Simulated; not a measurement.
Runs of the program on Ta2C. It takes space group P-3m1 (No. 164, trigonal). The conventional cell has a = 3.106 Å, b = 3.106 Å, c = 4.946 Å, α = 90.00°, β = 90.00°, γ = 120.00°. Ta (site symmetry 3m) is surrounded by 3 C at 2.18 Å. C (site symmetry -3m) is surrounded by 6 Ta at 2.18 Å.

```tsv
task	level	potentials or basis	U	cell	k mesh	cutoff (eV)	smearing	hubbard projectors	double counting	points for each segment of the path	mesh quality	gap on the mesh (eV)	pressure (GPa)	relaxed volume (Å³/atom)	largest force (eV/Å)
relaxation of cell and atoms	LDA+U	built-in PAW	Ta d U = 8 eV	relaxed	10 × 10 × 6	420	fermi-dirac 0.05 eV	ortho-atomic (the default)	fll (the default)	-	not flagged	none	0.0	13.63	-
relaxation of cell and atoms	PBEsol+D3(BJ)+ATM	built-in PAW	-	relaxed	10 × 10 × 6	420	fermi-dirac 0.05 eV	-	-	-	not flagged	none	0.0	13.36	0.01
relaxation of cell and atoms	PBEsol+U	built-in PAW	Ta d U = 1 eV	relaxed	10 × 10 × 6	420	fermi-dirac 0.05 eV	ortho-atomic (the default)	fll (the default)	-	not flagged	none	0.0	(b)	-
single point	PBE0+D3(BJ)+ATM	built-in PAW polarizable	-	as given	6 × 6 × 3	420	fermi-dirac 0.05 eV	-	-	-	coarse	none	-	-	0.30
band structure	PBEsol	built-in PAW	-	as given	10 × 10 × 6	420	fermi-dirac 0.05 eV	-	-	14	not flagged	none	(a)	-	-
single point	HSE03	PseudoDojo standard (PBEsol files)	-	as given	5 × 5 × 3	1116	methfessel-paxton 0.1 eV	-	-	-	coarse	none	-	-	0.36
relaxation of cell and atoms	LDA+U	built-in PAW	Ta d U = 1 eV	relaxed	10 × 10 × 6	420	fermi-dirac 0.05 eV	ortho-atomic (the default)	fll (the default)	-	not flagged	none	0.0	13.39	-
```

Alike in all rows: no spin polarisation.

Problem. Estimate the missing entries.

Solution. (a) -3.1; (b) 13.64.

Caveats: some runs use coarse meshes; the PAW data sets come from PBE, with cores solved anew for the run's functional, which leaves a small shift of forces and pressure (some runs); the plane-wave basis is chosen anew once the cell has moved, so the energies of steps on either side of that aren't comparable (some runs); U without spin polarisation on a metal has little footing (some runs); the U is typed as a test and isn't derived for this compound (some runs); pairwise dispersion overbinds metals, which lowers pressure and volume (some runs); the potentials were made for another functional, which shifts forces and pressure (some runs).

A k mesh can miss the band edges, and the runs leave out spin-orbit coupling on Ta.

A gap of «none» marks a metal or a gap under the smearing width.

Not every run made on this cell is shown here.

Cost: 7 timed runs behind this (inputs of 3 atoms) took 3.3 to 23 s of wall time each (median 15 s), on 2 threads of Arm Neoverse V2 or Intel Xeon 6975P-C (Granite Rapids). For example: PBEsol band structure, 3.3 s; LDA+U cell relaxation (2 runs), 14 to 18 s each; PBEsol+U cell relaxation, 16 s; HSE03 single point, 23 s. Launch command of the longest: `dft run input.yaml --threads 2 --pin off --max-ram 5120MiB --backend cpu --events-out ev --progress --plain --runs-dir out`. Each time covers all that its run computed. The hosts were shared, and the program was a development build.
